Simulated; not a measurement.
CsH under changes of volume

One of the cells (32.401 Å³/atom); the others are scaled copies at fixed shape and fractional positions:

```
Cs H
1.0
     0.00000    3.18800    3.18800
     3.18800    0.00000    3.18800
     3.18800    3.18800    0.00000
Cs H
1 1
Direct
  0.00000 0.00000 0.00000
  0.50000 0.50000 0.50000
```

```yaml
Program: an electronic-structure code
Functional: r2SCAN
Potentials_or_basis: all-electron LAPW, scalar-relativistic
Cutoff: 100 eV (chosen from the basis error)
Basis_error_allowed: 0.001 eV/atom
k_mesh: 7 × 7 × 7
Occupations: fermi-dirac, width 0.05 eV
Spin: no spin polarisation
```

```tsv
volume (Å³/atom)	energy over the lowest point (meV/atom)	pressure (GPa)	gap on the mesh (eV)
30.457	4.09	0.7	2.85
31.105	?	?	?
31.753	0.47	0.2	2.89
32.401	0.00	0.0	2.91
33.049	0.32	-0.2	2.93
33.697	1.37	-0.3	2.94
34.345	3.05	-0.5	2.96
```

What does the run at 31.105 Å³/atom give?

Energy over the lowest point 1.80 meV/atom; pressure 0.4 GPa; gap on the mesh 2.87 eV.

Worked out: A Birch-Murnaghan fit of order 3 (a polynomial in V^(-2/3)) to the other rows has its minimum at 32.45 Å³/atom with B0 = V·E''(V) = 9.7 GPa and B' = 3.8. It gives 1.80 meV/atom at 31.105 Å³/atom, against the run's 1.80, and -dE/dV = 0.4 GPa, against 0.4. A straight line through the other rows of the gap, of slope 0.907 eV per unit of ln V (its deformation potential), gives 2.87 eV, against the run's 2.87.

Energies are extrapolated to zero smearing.

Caveats: spin-orbit coupling is left out, which moves the levels of the heavy elements; an odd mesh through Γ misses points on the zone boundary, where band edges often lie.

Run times: 7 timed runs behind this (r2SCAN single point; inputs of 2 atoms) took 5 to 5.4 s of wall time each (median 5 s), on one thread of Arm Neoverse N1. Launch command: `dft run input.yaml --threads 1 --pin off --max-ram 3072MiB --backend cpu --events-out ev --progress --plain --runs-dir out`. The hosts were shared, so the times are rough. The program was a development build.
